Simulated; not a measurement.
Crystal: TaW.

```
W Ta
1.0
     1.61413   -2.30703    0.00000
     1.61413    2.30703    0.00000
     0.00000    0.00000    4.52140
W Ta
1 1
Direct
  0.50000 0.50000 0.50000
  0.00000 0.00000 0.00000
```

The cell comes from a database or a generator and needn't be the stable form of this composition.

```yaml
Program: an electronic-structure code
Task: single point
Functional: PBEsol
Potentials_or_basis: built-in PAW
Cutoff: "420 eV (not typed: the program's choice for these potentials)"
k_mesh: 10 × 10 × 6
Occupations: fermi-dirac, width 0.05 eV
Spin: no spin polarisation
```

On this cell: pressure -5.0 GPa; largest force under 0.003 eV/Å; band gap on the k mesh none (metal or under the smearing width).

The same run follows on a disturbed copy (atoms moved at random, drawn with an rms of 0.05 Å):

```
W Ta
1.0
     1.61413   -2.30703    0.00000
     1.61413    2.30703    0.00000
     0.00000    0.00000    4.52140
W Ta
1 1
Direct
  0.50568 0.51184 0.51071
  0.00228 0.00862 0.00728
```

**Question.** What changes?

**Answer.** The energy (extrapolated to zero smearing) moves by +1.0 meV/atom; pressure -5.0 GPa; largest force 0.204 eV/Å; band gap on the k mesh none (metal or under the smearing width).

Forces on the atoms (eV/Å):
```
W   -0.099  0.003 -0.178
Ta   0.099 -0.003  0.178
```

Stress tensor (GPa, compression positive):
```
-4.56  0.00  0.02
 0.00 -5.53  0.00
 0.02  0.00 -4.77
```

Caveats: the PAW data sets come from PBE, with cores solved anew for the run's functional, which leaves a small shift of forces and pressure.

Cost: of two timed runs behind this (PBEsol single point; inputs of 2 atoms), the shorter took 2.6 s of wall time and the longer 8.1 s, on one thread of Intel Xeon at 2.3 GHz. Launch command: `dft run input.yaml --threads 1 --pin off --max-ram 3584MiB --backend cpu --events-out ev --progress --plain --runs-dir out`. The hosts were shared, so the times are rough. The program was a development build.
